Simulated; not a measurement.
# Field gradients against strain in CdTe

```xyz
4
Lattice="4.6333 0.0000 0.0000 -2.3166 4.0125 0.0000 0.0000 0.0000 7.6024" Properties=species:S:1:pos:R:3 pbc="T T T"
Cd    0.0000    2.6750    0.0028
Cd    2.3166    1.3375    3.8040
Te    0.0000    2.6750    2.8481
Te    2.3166    1.3375    6.6494
```

Atoms are numbered in the order listed.

The conventional cell has a = 4.633 Å, b = 4.633 Å, c = 7.602 Å, α = 90.00°, β = 90.00°, γ = 120.00°. Cd (atom 1) has 4 Te at 2.84 to 2.85 Å as nearest neighbours. Around Te (atom 3) lie 4 Cd at 2.84 to 2.85 Å.

Structure from Materials Project entry mp-12779 (possibly hypothetical), not relaxed further.

Theory: DFT, PBEsol, all-electron PAW with datasets made for the crystal, scalar-relativistic.

Numerical set-up: a Γ-centred 8×8×4 k mesh, Fermi–Dirac smearing of 0.01 eV, cutoff 240 eV (chosen by the program for this cell), no spin polarisation.

The strain is applied along the Cartesian axes of the cell as listed (the other components stay zero). Fractional coordinates are held (clamped ions).

The columns are Cartesian components of the electric field gradient at the nuclei, in 10²¹ V/m².

No spin–orbit coupling: at heavy atoms the gradients can be off by tens of per cent for that reason.

Only quantities that a quadratic follows smoothly over the whole series are listed; rougher ones are left out.

```tsv
εzz	Vzz at Cd1	Vzz at Te3
-0.0300	-1.88	-0.52
-0.0200	-1.21	-0.04
-0.0100	-0.56	0.41
0.0000	0.07	0.82
0.0200	1.28	1.54
0.0300	1.87	1.85
```

(1) Fit the series and give the gradient–strain slopes.

(2) One run, at εzz = 0.0100, is withheld. Predict its row.

Answers

(1) Least-squares fits y = p0 + p1 x + p2 x² to the rows give Vzz at Cd1: p1 = 62.4, p2 = -84; Vzz at Te3: p1 = 39.5, p2 = -170. The slopes p1 are in 10²¹ V/m² per unit strain, for clamped ions.

(2) The fits give 0.69, 1.20; the run gave 0.69, 1.20.

Timing: 7 timed runs behind this (inputs of 4 atoms) took 12 to 61 s of wall time each (median 24 s), on one thread of Arm Neoverse V2 or Intel Xeon 6975P-C (Granite Rapids). Launch command: `dft run input.yaml --threads 1 --pin off --max-ram 6144MiB --backend cpu --events-out ev --progress --plain --runs-dir out`. The hosts were shared, and the program was a development build.
